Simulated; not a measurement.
## NaMnSe₂, space group P3m1: a convergence test of the k-point mesh, step by step

Computed with the Python package of the program (0.2.0).

Run as a notebook:

In [1]:
```python
import csv
import warnings

import dft as az
```

In [2]:
```python
warnings.simplefilter("ignore", az.DeckWarning)
```

In [3]:
```python
namnse2 = (
    az.Lattice.of((4.025757, 0.0, 0.0), (-2.012879, 3.486408, 0.0), (0.0, 0.0, 7.234137))
    .atom("Na", (0.0, 0.0, 0.772881))
    .atom("Mn", (1 / 3, 2 / 3, 0.334383))
    .atom("Se", (1 / 3, 2 / 3, 0.017118))
    .atom("Se", (2 / 3, 1 / 3, 0.476518))
    .moments(Mn=2.8)
)
```

In [4]:
```python
len(namnse2.resolved().sites)
```
Out [4]:
```text
4
```

In [5]:
```python
base = (
    namnse2.calculation()
    .spin("collinear")
    .occupations(az.OccupationsMethod.FERMI_DIRAC)
    .functional("pbesol")
    .hubbard("Mn", "d", u_eff=3.0)
)
```

In [6]:
```python
rows = []
for value in [(2, 2, 1), (3, 3, 2), (4, 4, 2), (5, 5, 3), (7, 7, 3), (8, 8, 4)]:
    summary = base.kpoints(*value).run().report
    rows.append((value, summary["free_energy_ev"] / len(summary["lattice"]["sites"]), summary["n_iterations"], summary["magnetization_mub"], summary["n_kpoints"]))
```

In [7]:
```python
with open("kconv.csv", "w", newline="") as handle:
    writer = csv.writer(handle)
    writer.writerow(["mesh", "F/atom (eV)", "iterations", "moment (muB)", "k-points"])
    writer.writerows([round(v, 5) if isinstance(v, float) else v for v in row] for row in rows)
```

In [8]:
```python
# the last row is the reference
for row in rows[:-1]:
    shift = 1000 * (row[1] - rows[-1][1])
    print(f"{row[0]}: {shift:+.2f} meV/atom" + ("  (within 2 meV)" if abs(shift) < 2 else ""))
```
```text
(2, 2, 1): +109.68 meV/atom
(3, 3, 2): -4.31 meV/atom
(4, 4, 2): -6.72 meV/atom
(5, 5, 3): -0.05 meV/atom  (within 2 meV)
(7, 7, 3): +0.74 meV/atom  (within 2 meV)
```

`kconv.csv`, as written:
```csv
mesh,F/atom (eV),iterations,moment (muB),k-points
"(2, 2, 1)",-4048.34598,19,4.00191,2
"(3, 3, 2)",-4048.45997,13,4.01093,6
"(4, 4, 2)",-4048.46237,13,4.07864,8
"(5, 5, 3)",-4048.4557,16,4.04003,12
"(7, 7, 3)",-4048.45491,16,4.0158,20
"(8, 8, 4)",-4048.45565,16,4.01448,35
```

From 5×5×3 on it stays within 2 meV an atom of the value at 8×8×4; the first row (2×2×1) is off by 109.7 meV and the last but one by 0.74 meV. This holds for F at a smearing of 0.1 eV; a narrower one needs a denser mesh. It goes up and down, since the sum over k-points isn't variational. The last run costs about 10.4 times the first.

Caveats:
- Other magnetic orders than the one started from may lie lower.
- The overall sign of a collinear moment is arbitrary, and semilocal functionals can give small moments to compounds that are paramagnetic.
- With one magnetic atom the cell can hold only ferromagnetic order.
- The structure comes from a database of computed cells and needn't be a stable or known phase.
- Shifts are counted from the finest mesh, which is itself no proven limit.
- The script silences the warnings on its input, which a real study should read.
- The whole script took 89 s on 1 thread of Arm Neoverse V2 (shared host), peak memory 0.57 GiB.
